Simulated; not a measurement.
# AlCr2 (I4/mmm): equation of state

An exercise on one series of results from a longer session: the logs are not shown, and one member is left open.

Method: DFT PBE, scalar-relativistic, plane waves, PAW.

### Starting point

It takes space group I4/mmm (No. 139, tetragonal). The conventional cell has a = 2.983 Å, b = 2.983 Å, c = 8.623 Å, α = 90.00°, β = 90.00°, γ = 90.00°. Al (site symmetry 4/mmm) has 10 Cr at 2.63 to 2.75 Å and 4 Al at 2.98 Å as nearest neighbours. Cr (site symmetry 4mm) is surrounded by 4 Cr at 2.42 Å and 5 Al at 2.63 to 2.75 Å.

Structure file:

```
Al Cr
1.0
     2.98262    0.00000    0.00000
     0.00000    2.98262    0.00000
     0.00000    0.00000    8.62329
Al Cr
2 4
Direct
  0.00000 0.00000 0.00000
  0.50000 0.50000 0.50000
  0.00000 0.00000 0.31866
  0.00000 0.00000 0.68134
  0.50000 0.50000 0.81866
  0.50000 0.50000 0.18134
```

This cell comes from an earlier session at PBE: 12.786 Å³/atom at 0.02 GPa, on a 14×14×6 mesh. The large moments point both ways and cancel.

Volume factors to run: 0.980, 1.020, 0.960, 1.040.

Set-up of the first run:

input.yaml reads:

```yaml
crystal:
  lattice:
    - [2.9626062071, 0.0, 0.0]
    - [0.0, 2.9626062071, 0.0]
    - [0.0, 0.0, 8.5654181962]
  atoms:
    - { symbol: Al, position: [0.0, 0.0, 0.0] }
    - { symbol: Cr, position: [0.0, 0.0, 0.3186585727], spin: 1.3 }
    - { symbol: Cr, position: [0.0, 0.0, 0.6813414273], spin: 1.3 }
    - { symbol: Al, position: [0.5, 0.5, 0.5] }
    - { symbol: Cr, position: [0.5, 0.5, 0.8186585844], spin: -1.3 }
    - { symbol: Cr, position: [0.5, 0.5, 1.1813414156], spin: -1.3 }
basis:
  ecutwfc: 420
  ecutrho_ratio: 4
kpoints:
  mp_grid: { grid: [14, 14, 6] }
hamiltonian:
  xc: pbe
scf:
  occupations: { method: gaussian, width: 0.05 }
output:
  forces: true
  stress: true
  eigenvalues: true
  populations: true
magnetization:
  spin_polarized: true
relax:
  f_tol: 0.01
  max_steps: 40
  cell: { stress_tol: 0.1, fix: [volume] }
```

The run is started by

```console
$ dft run input.yaml --threads 2 --pin off --max-ram 5120MiB --backend cpu --events-out ev --progress --plain --runs-dir out
```

Steps of the session up to this table: Scaling the volume by 0.980; At 1.020 of the relaxed volume; At 0.960 of the relaxed volume; Scaling the volume by 1.040.

One of the session's tables, all rows but one given; the rest of the session is left out.

It belongs to the step «The fit». 

| volume (Å³/atom) | energy (meV/atom) | pressure (GPa) | moment of atom 2 (μB) |
| --- | --- | --- | --- |
| 12.274 | 10.95 | 7.11 | 1.01 |
| 12.530 | 2.64 | 3.35 | 1.09 |
| 12.786 | 0.00 | 0.02 | 1.18 |
| 13.041 | ? | ? | ? |
| 13.297 | 9.17 | -5.44 | 1.37 |

**Question.** Estimate the row for volume (Å³/atom) = 13.041.

Worked estimate for «energy (meV/atom)». A straight line through the neighbours (12.786, 0.00) and (13.297, 9.17) gives 0.00 + (9.17 − 0.00) × (13.041 − 12.786) / (13.297 − 12.786) = 4.58; a parabola fitted to 3 rows on both sides gives 2.17.

The run gave: energy (meV/atom): 2.40; pressure (GPa): -2.91; moment of atom 2 (μB): 1.27. In «energy (meV/atom)» the line misses by +2.18 and the parabola by -0.23.

To keep in mind: Warnings in the runs' records: anti translation declined, stability check not made.

Cost: 5 of the runs behind this (inputs of 6 atoms) took 32 to 51 s of wall time each (median 35 s), on 2 threads of AMD EPYC 9R45 (Zen 5). The hosts were shared with other jobs. The program was a development build.
